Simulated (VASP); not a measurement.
The system is ThAs.

```
Th As
1.0
     0.00000    2.98600    2.98600
     2.98600    0.00000    2.98600
     2.98600    2.98600    0.00000
Th As
1 1
Direct
  0.00000 0.00000 0.00000
  0.50000 0.50000 0.50000
```

Base run:

```yaml
Program: VASP 6.6.1
Functional: AM05
Potentials_or_basis: VASP PAW PBE potentials, release 64 (Th, As)
Cutoff: 520 eV
k_mesh: 8 × 8 × 8
Occupations: fermi-dirac, width 0.05 eV
Spin: no spin polarisation
```

Its results: pressure -1.4 GPa.

Question: The run is repeated on the same cell with these changes: functional from AM05 to TPSS. What comes out?

Answer: Pressure 1.8 GPa.

Caveats: the PAW data sets were made with another functional, which shifts forces and pressure a little.

Time and hardware: of two timed runs behind this (inputs of 2 atoms), the shorter took 40 s of wall time and the longer 2.3 min, on one MPI rank of Intel Xeon 6975P-C (Granite Rapids). The hosts were shared with other jobs.
